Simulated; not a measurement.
## SnPbS₂: consecutive steps of a trajectory

Computed with DFT PBE, scalar-relativistic, plane waves, PAW. Settings: plane waves to 420 eV, k-mesh 2×2×1 (shifted by 0.5, 0.5, 0.0 steps), Fermi–Dirac smearing 0.02 eV. The mesh is coarse. Spin–orbit coupling is left out, which can shift energies with elements as heavy as these. No spin polarisation.

16 atoms, starting at 1.00 times the perfect crystal's volume (space group Pmc2_1, the cell as given, not relaxed at this level); Langevin thermostat at 200 K (friction 0.005 fs⁻¹), fixed cell; 46 steps of 3 fs. The run is short and not equilibrated.

Positions in Å, velocities in 0.01 Å/fs, forces in eV/Å; dE is the potential energy from the first frame shown.

```xyz
16
Lattice="4.0999 -4.4253 0.0000 4.0999 4.4253 0.0000 0.0000 0.0000 11.7017" Properties=species:S:1:pos:R:3:v100:R:3:forces:R:3 pbc="T T T" time_fs=45.00 dE_eV=0.0000 T_K=210
Sn    2.0549    1.6794    4.3995    0.0365    0.0599   -0.0496   -0.0081   -0.0629   -0.6356
Sn    6.1640    1.5178    4.2917    0.0498   -0.3064   -0.1366   -0.0147    0.0907   -0.3701
Sn    6.0791   -1.6054   10.2538   -0.0836    0.0336   -0.0554    0.1927   -0.0609   -0.7312
Sn    2.0966   -1.5187   10.1806    0.0858    0.2951   -0.1839   -0.3411    0.0264   -0.4998
Pb    4.1074   -3.8172    7.2532   -0.0302    0.0252    0.0119    0.0125    0.0228    0.2764
Pb    4.1317    0.6050    7.2462    0.0359   -0.0518    0.0941   -0.0049   -0.0102    0.4174
Pb    4.1144   -0.6205    1.3479    0.0003    0.0074   -0.0049   -0.4695   -0.2074    0.3470
Pb    4.0684    3.8181    1.3756   -0.0671    0.0958    0.0415    0.0406   -0.0193    0.4585
S     3.9949   -3.3372   10.1298   -0.2284   -0.1266    0.2688    0.2641   -0.1403    0.0693
S     4.0632    1.0846   10.1362   -0.1365    0.0821    0.5679   -0.0129   -0.0649    0.0132
S     4.0353   -1.0599    4.1879   -0.0272   -0.1847    0.0239    0.1524    0.0274    0.2696
S     4.2214    3.3915    4.2974    0.1059    0.0695    0.1890   -0.3095    0.0227   -0.0893
S     1.9643    1.3784    1.7070   -0.2258    0.3169   -0.3665    0.1605   -0.0083   -0.0006
S     6.0066    1.2306    1.6475   -0.0239    0.1771   -0.4014    0.5045    0.4736    0.1279
S     6.2681   -1.4069    7.5253    0.0990   -0.3259   -0.2630   -0.3639    0.0390    0.1953
S     2.0269   -1.3276    7.5089    0.0873   -0.2997   -0.3309    0.1973   -0.1283    0.1520
16
Lattice="4.0999 -4.4253 0.0000 4.0999 4.4253 0.0000 0.0000 0.0000 11.7017" Properties=species:S:1:pos:R:3:v100:R:3:forces:R:3 pbc="T T T" time_fs=48.00 dE_eV=0.0002 T_K=225
Sn    2.0558    1.6810    4.3975    0.0265    0.0475   -0.0809   -0.0066   -0.0671   -0.6525
Sn    6.1652    1.5085    4.2881    0.0344   -0.3120   -0.1052   -0.0210    0.1119   -0.4036
Sn    6.0766   -1.6045   10.2519   -0.0868    0.0299   -0.0678    0.1921   -0.0680   -0.7207
Sn    2.0988   -1.5097   10.1748    0.0563    0.3028   -0.2015   -0.3471    0.0103   -0.4948
Pb    4.1069   -3.8164    7.2530   -0.0044    0.0273   -0.0275    0.0208    0.0029    0.2900
Pb    4.1329    0.6036    7.2491    0.0436   -0.0469    0.1037   -0.0067   -0.0124    0.4287
Pb    4.1145   -0.6210    1.3479    0.0059   -0.0390    0.0046   -0.4712   -0.1926    0.3427
Pb    4.0664    3.8212    1.3769   -0.0664    0.1099    0.0438    0.0445   -0.0219    0.4524
S     3.9886   -3.3408   10.1379   -0.1933   -0.1132    0.2674    0.2739   -0.1320    0.0336
S     4.0594    1.0872   10.1531   -0.1221    0.0893    0.5571   -0.0125   -0.0683   -0.0551
S     4.0353   -1.0654    4.1887    0.0285   -0.1828    0.0319    0.1532    0.0432    0.2752
S     4.2251    3.3934    4.3028    0.1403    0.0540    0.1730   -0.3123    0.0166   -0.1051
S     1.9561    1.3887    1.6956   -0.3204    0.3696   -0.3941    0.1810   -0.0223    0.0383
S     6.0070    1.2364    1.6347    0.0512    0.2088   -0.4537    0.4886    0.4613    0.1849
S     6.2710   -1.4157    7.5184    0.0930   -0.2600   -0.2006   -0.3647    0.0495    0.2069
S     2.0302   -1.3371    7.4983    0.1340   -0.3338   -0.3744    0.1880   -0.1111    0.1791
16
Lattice="4.0999 -4.4253 0.0000 4.0999 4.4253 0.0000 0.0000 0.0000 11.7017" Properties=species:S:1:pos:R:3:v100:R:3:forces:R:3 pbc="T T T" time_fs=51.00 dE_eV=0.0014 T_K=226
Sn    2.0567    1.6827    4.3948    0.0277    0.0643   -0.1030   -0.0025   -0.0723   -0.6669
Sn    6.1661    1.4992    4.2853    0.0215   -0.3067   -0.0821   -0.0239    0.1339   -0.4406
Sn    6.0738   -1.6039   10.2496   -0.0991    0.0072   -0.0833    0.1924   -0.0701   -0.7022
Sn    2.1002   -1.5008   10.1688    0.0404    0.2892   -0.2021   -0.3491   -0.0087   -0.4907
Pb    4.1068   -3.8156    7.2525   -0.0014    0.0261   -0.0027    0.0275   -0.0156    0.3030
Pb    4.1342    0.6019    7.2523    0.0440   -0.0651    0.1104   -0.0087   -0.0139    0.4373
Pb    4.1142   -0.6219    1.3481   -0.0256   -0.0214    0.0077   -0.4638   -0.1697    0.3409
Pb    4.0645    3.8243    1.3781   -0.0576    0.0993    0.0406    0.0467   -0.0237    0.4457
S     3.9835   -3.3444   10.1454   -0.1446   -0.1262    0.2314    0.2772   -0.1222   -0.0019
S     4.0551    1.0904   10.1708   -0.1611    0.1287    0.6166   -0.0100   -0.0729   -0.1256
S     4.0363   -1.0710    4.1907    0.0410   -0.1893    0.0986    0.1514    0.0607    0.2792
S     4.2302    3.3956    4.3076    0.2003    0.0921    0.1452   -0.3185    0.0112   -0.1184
S     1.9473    1.4013    1.6842   -0.2673    0.4686   -0.3650    0.2031   -0.0395    0.0769
S     6.0090    1.2436    1.6217    0.0826    0.2721   -0.4083    0.4627    0.4398    0.2426
S     6.2733   -1.4232    7.5137    0.0612   -0.2451   -0.1084   -0.3626    0.0583    0.2096
S     2.0340   -1.3462    7.4866    0.1179   -0.2713   -0.4018    0.1780   -0.0953    0.2113
16
Lattice="4.0999 -4.4253 0.0000 4.0999 4.4253 0.0000 0.0000 0.0000 11.7017" Properties=species:S:1:pos:R:3:v100:R:3:forces:R:3 pbc="T T T" time_fs=54.00 dE_eV=0.0029 T_K=230
Sn    2.0574    1.6845    4.3914    0.0223    0.0546   -0.1230    0.0039   -0.0789   -0.6772
Sn    6.1666    1.4899    4.2827    0.0151   -0.3141   -0.0946   -0.0247    0.1557   -0.4741
Sn    6.0710   -1.6036   10.2466   -0.0848    0.0131   -0.1183    0.1928   -0.0683   -0.6773
Sn    2.1013   -1.4926   10.1624    0.0330    0.2553   -0.2222   -0.3478   -0.0294   -0.4850
Pb    4.1067   -3.8149    7.2522   -0.0063    0.0194   -0.0227    0.0325   -0.0330    0.3149
Pb    4.1360    0.6000    7.2558    0.0746   -0.0638    0.1178   -0.0128   -0.0155    0.4420
Pb    4.1132   -0.6228    1.3485   -0.0367   -0.0386    0.0170   -0.4503   -0.1430    0.3419
Pb    4.0629    3.8273    1.3795   -0.0552    0.0974    0.0498    0.0485   -0.0243    0.4384
S     3.9803   -3.3488   10.1532   -0.0741   -0.1672    0.2875    0.2735   -0.1100   -0.0395
S     4.0506    1.0944   10.1890   -0.1363    0.1359    0.5934   -0.0047   -0.0791   -0.1965
S     4.0381   -1.0764    4.1945    0.0755   -0.1692    0.1574    0.1475    0.0790    0.2780
S     4.2360    3.3978    4.3116    0.1874    0.0594    0.1215   -0.3263    0.0071   -0.1285
S     1.9392    1.4157    1.6735   -0.2726    0.4868   -0.3426    0.2224   -0.0596    0.1130
S     6.0120    1.2513    1.6097    0.1135    0.2404   -0.3920    0.4323    0.4138    0.2957
S     6.2743   -1.4310    7.5106    0.0039   -0.2750   -0.1015   -0.3558    0.0681    0.2067
S     2.0376   -1.3545    7.4744    0.1207   -0.2778   -0.4071    0.1691   -0.0827    0.2473
16
Lattice="4.0999 -4.4253 0.0000 4.0999 4.4253 0.0000 0.0000 0.0000 11.7017" Properties=species:S:1:pos:R:3:v100:R:3:forces:R:3 pbc="T T T" time_fs=57.00 dE_eV=0.0040 T_K=208
Sn    2.0581    1.6862    4.3873    0.0212    0.0598   -0.1501    0.0110   -0.0866   -0.6829
Sn    6.1671    1.4807    4.2801    0.0167   -0.2991   -0.0741   -0.0252    0.1782   -0.5019
Sn    6.0687   -1.6032   10.2433   -0.0736    0.0155   -0.1025    0.1914   -0.0653   -0.6484
Sn    2.1023   -1.4851   10.1557    0.0344    0.2491   -0.2292   -0.3448   -0.0508   -0.4755
Pb    4.1066   -3.8147    7.2515   -0.0041   -0.0047   -0.0211    0.0374   -0.0492    0.3281
Pb    4.1383    0.5978    7.2594    0.0741   -0.0796    0.1232   -0.0177   -0.0158    0.4427
Pb    4.1119   -0.6239    1.3491   -0.0531   -0.0338    0.0264   -0.4328   -0.1156    0.3441
Pb    4.0616    3.8299    1.3813   -0.0283    0.0772    0.0724    0.0496   -0.0257    0.4286
S     3.9780   -3.3540   10.1619   -0.0769   -0.1801    0.2951    0.2662   -0.0949   -0.0809
S     4.0458    1.0986   10.2057   -0.1861    0.1429    0.5172    0.0039   -0.0860   -0.2607
S     4.0406   -1.0809    4.1996    0.0935   -0.1320    0.1812    0.1407    0.0956    0.2721
S     4.2407    3.4007    4.3151    0.1222    0.1307    0.1145   -0.3311    0.0022   -0.1353
S     1.9313    1.4295    1.6633   -0.2535    0.4351   -0.3365    0.2413   -0.0780    0.1477
S     6.0161    1.2586    1.5993    0.1582    0.2421   -0.2938    0.3972    0.3870    0.3416
S     6.2738   -1.4385    7.5089   -0.0333   -0.2204   -0.0100   -0.3449    0.0775    0.1987
S     2.0419   -1.3619    7.4626    0.1691   -0.2192   -0.3778    0.1578   -0.0725    0.2820
16
Lattice="4.0999 -4.4253 0.0000 4.0999 4.4253 0.0000 0.0000 0.0000 11.7017" Properties=species:S:1:pos:R:3:v100:R:3:forces:R:3 pbc="T T T" time_fs=60.00 dE_eV=0.0041 T_K=211
Sn    2.0584    1.6882    4.3822    0.0032    0.0755   -0.1893    0.0179   -0.0957   -0.6817
Sn    6.1674    1.4724    4.2782    0.0014   -0.2540   -0.0532   -0.0258    0.2011   -0.5272
Sn    6.0672   -1.6028   10.2396   -0.0267    0.0102   -0.1448    0.1848   -0.0588   -0.6166
Sn    2.1034   -1.4773   10.1485    0.0354    0.2668   -0.2448   -0.3409   -0.0726   -0.4624
Pb    4.1064   -3.8149    7.2513   -0.0030   -0.0070    0.0066    0.0437   -0.0629    0.3387
Pb    4.1408    0.5953    7.2632    0.0928   -0.0896    0.1311   -0.0219   -0.0143    0.4391
Pb    4.1100   -0.6250    1.3499   -0.0747   -0.0410    0.0233   -0.4099   -0.0871    0.3474
Pb    4.0606    3.8320    1.3835   -0.0384    0.0609    0.0732    0.0495   -0.0272    0.4189
S     3.9762   -3.3592   10.1702   -0.0455   -0.1686    0.2499    0.2573   -0.0786   -0.1191
S     4.0399    1.1038   10.2213   -0.2040    0.2046    0.5195    0.0179   -0.0957   -0.3189
S     4.0435   -1.0837    4.2058    0.0981   -0.0517    0.2341    0.1325    0.1097    0.2615
S     4.2436    3.4051    4.3192    0.0747    0.1617    0.1571   -0.3321   -0.0044   -0.1435
S     1.9240    1.4417    1.6538   -0.2278    0.3806   -0.2978    0.2582   -0.0921    0.1793
S     6.0209    1.2662    1.5903    0.1633    0.2647   -0.3061    0.3588    0.3580    0.3829
S     6.2730   -1.4451    7.5083   -0.0232   -0.2197   -0.0320   -0.3324    0.0846    0.1877
S     2.0477   -1.3685    7.4517    0.2157   -0.2154   -0.3502    0.1423   -0.0640    0.3139
16
Lattice="4.0999 -4.4253 0.0000 4.0999 4.4253 0.0000 0.0000 0.0000 11.7017" Properties=species:S:1:pos:R:3:v100:R:3:forces:R:3 pbc="T T T" time_fs=63.00 dE_eV=0.0037 T_K=204
Sn    2.0592    1.6907    4.3764    0.0503    0.0926   -0.1990    0.0245   -0.1095   -0.6727
Sn    6.1672    1.4648    4.2768   -0.0107   -0.2540   -0.0423   -0.0245    0.2222   -0.5520
Sn    6.0664   -1.6025   10.2351   -0.0241    0.0076   -0.1565    0.1743   -0.0483   -0.5849
Sn    2.1040   -1.4694   10.1408    0.0071    0.2600   -0.2701   -0.3348   -0.0945   -0.4477
Pb    4.1064   -3.8149    7.2521   -0.0014    0.0060    0.0477    0.0502   -0.0746    0.3443
Pb    4.1436    0.5924    7.2668    0.0963   -0.0990    0.1091   -0.0268   -0.0116    0.4308
Pb    4.1081   -0.6265    1.3506   -0.0498   -0.0577    0.0242   -0.3851   -0.0587    0.3530
Pb    4.0594    3.8335    1.3858   -0.0419    0.0424    0.0799    0.0517   -0.0276    0.4105
S     3.9754   -3.3641   10.1771   -0.0063   -0.1540    0.2148    0.2458   -0.0633   -0.1527
S     4.0338    1.1103   10.2349   -0.2035    0.2239    0.3867    0.0360   -0.1089   -0.3701
S     4.0472   -1.0858    4.2132    0.1481   -0.0913    0.2548    0.1210    0.1248    0.2442
S     4.2453    3.4088    4.3237    0.0383    0.0850    0.1440   -0.3298   -0.0078   -0.1556
S     1.9187    1.4538    1.6452   -0.1277    0.4252   -0.2718    0.2698   -0.1065    0.2046
S     6.0264    1.2737    1.5813    0.2000    0.2321   -0.2959    0.3198    0.3293    0.4236
S     6.2707   -1.4517    7.5071   -0.1278   -0.2193   -0.0480   -0.3155    0.0923    0.1791
S     2.0544   -1.3740    7.4408    0.2319   -0.1510   -0.3770    0.1233   -0.0573    0.3454
```

Question: What is the next frame? The thermostat's random kicks make it one of many possible.

Answer:
```xyz
16
Lattice="4.0999 -4.4253 0.0000 4.0999 4.4253 0.0000 0.0000 0.0000 11.7017" Properties=species:S:1:pos:R:3:v100:R:3:forces:R:3 pbc="T T T" time_fs=66.00 dE_eV=0.0022 T_K=228
Sn    2.0610    1.6935    4.3702    0.0675    0.0926   -0.2140    0.0323   -0.1281   -0.6588
Sn    6.1670    1.4574    4.2747   -0.0032   -0.2389   -0.0954   -0.0214    0.2396   -0.5712
Sn    6.0658   -1.6023   10.2302   -0.0186    0.0080   -0.1662    0.1630   -0.0374   -0.5546
Sn    2.1038   -1.4615   10.1324   -0.0204    0.2649   -0.2929   -0.3264   -0.1171   -0.4317
Pb    4.1064   -3.8146    7.2539   -0.0002    0.0140    0.0698    0.0548   -0.0856    0.3466
Pb    4.1465    0.5890    7.2702    0.0977   -0.1271    0.1167   -0.0325   -0.0077    0.4187
Pb    4.1062   -0.6286    1.3514   -0.0732   -0.0828    0.0279   -0.3576   -0.0283    0.3608
Pb    4.0582    3.8350    1.3881   -0.0400    0.0585    0.0735    0.0566   -0.0287    0.4019
S     3.9752   -3.3691   10.1828   -0.0077   -0.1789    0.1603    0.2331   -0.0477   -0.1822
S     4.0284    1.1167   10.2463   -0.1573    0.2071    0.3713    0.0540   -0.1229   -0.4133
S     4.0524   -1.0889    4.2219    0.1977   -0.1149    0.3236    0.1051    0.1437    0.2195
S     4.2468    3.4114    4.3275    0.0599    0.0914    0.1057   -0.3259   -0.0082   -0.1679
S     1.9145    1.4663    1.6371   -0.1504    0.4054   -0.2655    0.2790   -0.1222    0.2258
S     6.0335    1.2811    1.5722    0.2677    0.2584   -0.3040    0.2756    0.3001    0.4601
S     6.2658   -1.4589    7.5060   -0.1993   -0.2593   -0.0265   -0.2911    0.1022    0.1703
S     2.0615   -1.3791    7.4299    0.2367   -0.1911   -0.3461    0.1013   -0.0516    0.3760
```

Cost: 1 run of about 5.2 core-minutes (earlier runs that led there not counted), on Arm Neoverse V2 (shared hosts).